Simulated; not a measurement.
**One input on several machines: PBE, a 2×2×2 supercell of TiGa3 (I4/mmm), atoms displaced at random by about 0.04 Å along each cell vector**

Program: an electronic-structure code. No other job shared the machine, and each run was timed once from launch to exit. Hardware: an Arm Neoverse N1 node (56 of its 64 cores, memory capped at 64 GiB); a node with four NVIDIA GB300 Max-Q cards and 144 Grace (Neoverse V2) cores; a node with four NVIDIA GB200 cards and 144 Grace (Neoverse V2) cores; a node with eight NVIDIA H100 80GB cards and 96 AMD EPYC 7R13 cores; an Intel Xeon 6975P-C node (Granite Rapids, 96 cores, 192 hardware threads, 360 GiB). Times and memory are rounded to two significant figures, and ratios are formed from the unrounded values. A row is a single run, so small differences between rows aren't established. System services beside the runs took up to 6 cores (rounded up). Runs with a thread on every core shared the cores with them. Precision is the program's default, which can work at lower precision in parts of a run. Card memory is the largest of readings taken every 0.4 s, so short peaks can be missed, and it isn't given for runs under about 3 s. It shows what a run took, which needn't be the least that it can run in: the program holds more work at once where threads and free memory allow.

Commands are shown without the flags for output files and display.

| Item | Value |
| --- | --- |
| atoms | 32 |
| valence electrons | 408 |
| cell volume | 494.3 Å³ |
| cutoff (chosen by the program) | 420 eV |
| k mesh | 3×3×4 |
| k points solved | 19 |
| symmetry operations used (translations within a supercell counted) | 1 |
| plane waves at Γ | 9669 |
| dense FFT grid | 72×72×72 |
| bands at the start | 245 |
| spin | none |
| first density | atoms corrected by the program's trained network |

Input used:

```yaml
crystal:
  lattice:
    - [-3.760864, 3.760864, 8.736874]
    - [3.760864, -3.760864, 8.736874]
    - [3.760864, 3.760864, -8.736874]
  atoms:
    - { symbol: Ti, position: [0.005349, 0.005309, 0.002767] }
    - { symbol: Ga, position: [0.370099, 0.124060, 0.253526] }
    - { symbol: Ga, position: [0.129643, 0.372491, 0.246164] }
    # ... 28 more atoms, left out here ...
    - { symbol: Ga, position: [0.743780, 0.749713, 0.504439] }
kpoints:
  mp_grid: { grid: [3, 3, 4] }
hamiltonian:
  xc: pbe
scf:
  occupations: { method: gaussian, width: 0.05 }
output: { forces: true, stress: true, eigenvalues: true }
```

| machine share | command | wall time | SCF clock | outside it | CPU time | SCF iterations | threads | the cards share | host memory (GiB) | fullest card (GiB) |
| --- | --- | --- | --- | --- | --- | --- | --- | --- | --- | --- |
| 1 × GB200 | dft run input.yaml --backend cuda --devices 1 | 2.0 s | 0.93 s | 1.1 s | 20 s | 7 | 72 |  | 2.0 |  |
| 1 × GB300 | dft run input.yaml --backend cuda --devices 1 | 3.4 s | 1.9 s | 1.5 s | 29 s | 7 | 72 |  | 2.4 | 23 |
| 1 × H100 | dft run input.yaml --backend cuda --devices 1 | 3.3 s | 1.3 s | 2.0 s | 22 s | 7 | 48 |  | 1.6 | 22 |
| 4 × GB200 | dft run input.yaml --backend cuda --devices 4 | 4.1 s | 0.54 s | 3.5 s | 15 s | 7 | 4×36 | k points | 3.6 | 7.8 |
| 4 × GB300 | dft run input.yaml --backend cuda --devices 4 | 4.7 s | 0.89 s | 3.8 s | 19 s | 7 | 4×36 | k points | 4.2 | 7.9 |
| 96 threads, Xeon 6975P-C | dft run input.yaml --threads 96 --backend cpu | 3.2 s | 2.9 s | 0.34 s | 4.0 min | 7 | 96 |  | 10 |  |

The SCF clock is the program's own. It runs from the start of the first SCF loop to the final result and holds forces, stress, later SCFs and response steps. Outside it lie start-up, exit and the set-up ahead of the first loop, which depends on the cell and the method.

Threads written as a×b are a pools of b host workers, as the log lists them; the log's own count of threads can differ.

The machines don't compute alike at the default precision: the logs show emulated matrix products on GB200 and GB300, and some doubles held as pairs of floats on GB300.

The runs on cards also kept host threads busy (see the CPU time), so differences between cards can come from their hosts too.

Among these rows the slowest by wall time (4 × GB300) takes 2.4 times as long as the fastest (1 × GB200). The fastest takes under 2 s, so this ratio is rough. Up to 87 % of a wall time lies outside the SCF clock (4 × GB200), so the wall times show the speed at the clocked work only in part. On the SCF clock alone the slowest (96 threads, Xeon 6975P-C) takes 5.3 times as long as the fastest (4 × GB200). The fastest takes under 2 s, so this ratio is rough.

Problem. How long does the same input take on 56 threads, Neoverse N1 (taskset -c 8-63 dft run input.yaml --threads 56 --backend cpu --max-ram 64GiB)?

Solution. 15 s, in 7 SCF iterations, 4.7 times the time on 96 threads, Xeon 6975P-C; peak host memory 9.8 GiB. Of the wall time 15 s is on the SCF clock and 0.59 s outside. On the SCF clock alone it is 5.0 times that on 96 threads, Xeon 6975P-C (15 s against 2.9 s).
